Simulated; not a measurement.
## WN: computed properties

Theory: DFT PBE, scalar-relativistic, plane waves, PAW.

Cutoff 420 eV; k points 16×16×16 on the computed 2-atom cell (Γ-centred); Gaussian smearing, width 0.10 eV; no spin polarisation.

The structure is relaxed at this level of theory with its symmetry kept. Whether it is the stable form of this composition wasn't checked.

```cif
data_structure
_symmetry_space_group_name_H-M 'P 1'
_symmetry_Int_Tables_number 1
_cell_length_a 3.0775
_cell_length_b 3.0775
_cell_length_c 3.0775
_cell_angle_alpha 60.000
_cell_angle_beta 60.000
_cell_angle_gamma 60.000
_cell_volume 20.61
loop_
_atom_site_label
_atom_site_type_symbol
_atom_site_fract_x
_atom_site_fract_y
_atom_site_fract_z
_atom_site_occupancy
W1 W 0.00000 0.00000 0.00000 1
N1 N 0.50000 0.50000 0.50000 1
```

Q: Formation energy from the elements' standard states (uncorrected)?

A: +0.335 eV/atom.

Q: Density of states at the Fermi level?

A: 1.35 states/eV per cell.

Q: Löwdin character within 0.5 eV of the Fermi level?

A: W 5d 83 %, N 2p 12 %.

Q: Bulk modulus?

A: 353 GPa.

Q: Its pressure derivative?

A: 4.5.

Q: Bader charges (e)?

A: W (1 in the cell) 1.67, N (1 in the cell) -1.67.

Spin-orbit coupling is left out, which matters for the bands of heavy elements. Spin polarisation was left out, and a magnetic state may lie lower.

Cost: 9 runs of about 0.95 core-minutes in all, on Arm Neoverse V1 (shared hosts).